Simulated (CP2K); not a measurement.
**MnS under changes of volume**

One of the cells (17.667 Å³/atom); the others are scaled copies at fixed shape and fractional positions:

```xyz
2
Lattice="3.6833 0.0000 0.0000 1.8417 3.1898 0.0000 1.8417 1.0633 3.0074" Properties=species:S:1:pos:R:3 pbc="T T T"
Mn    0.0000    0.0000    0.0000
S     3.6833    2.1266    1.5037
```

| Property | Result |
| --- | --- |
| Program | CP2K 2026.2 |
| Functional | PBEsol |
| Potentials or basis | GTH_POTENTIALS Mn GTH-PBE-q15; POTENTIAL_UZH S GTH-PBE-q6; TZVP-MOLOPT-SR-GTH, TZVP-MOLOPT-PBE-GTH basis |
| Density cutoff | 6803 eV |
| k mesh | 9 × 9 × 9 |
| Occupations | fermi-dirac, width 0.05 eV |
| Spin | collinear spin, ferromagnetic start |
| Starting moments | [4.0, 0.0] μB |

```csv
volume (Å³/atom),energy over the lowest point (meV/atom),pressure (GPa),moment (μB per cell)
16.607,0.00,-2.6,4.63
16.961,6.79,-3.7,4.68
17.314,?,?,?
17.667,27.91,-5.8,4.77
18.021,41.68,-6.7,4.81
18.374,57.38,-7.6,4.84
18.727,74.91,-8.4,4.87
```

What does the run at 17.314 Å³/atom give?

Energy over the lowest point 16.19 meV/atom; pressure -4.9 GPa; moment 4.72 μB per cell.

Worked out: A Birch-Murnaghan fit of order 3 (a polynomial in V^(-2/3)) to the other rows has no minimum within the range. It gives 16.19 meV/atom at 17.314 Å³/atom, against the run's 16.19, and -dE/dV = -4.8 GPa, against -4.9. A parabola through the other rows of the moment, of slope 0.126 μB per Å³/atom there, gives 4.73 μB, against the run's 4.72.

Energies are extrapolated to zero smearing.

Caveats: the potentials were made for another functional, which shifts forces and pressure; the basis of atomic orbitals isn't converged, which shifts pressures, moduli and gaps; a cell with one magnetic atom can't hold antiferromagnetic order, which such compounds often take.

Cost: 7 timed runs behind this (PBEsol single point; inputs of 2 atoms) took 62 s to 1.7 min of wall time each (median 73 s), on one thread of Arm Neoverse V2. Launch command: `OMP_NUM_THREADS=1 cp2k.psmp -i mns_eos.inp -o mns_eos.out`. The hosts were shared with other jobs.
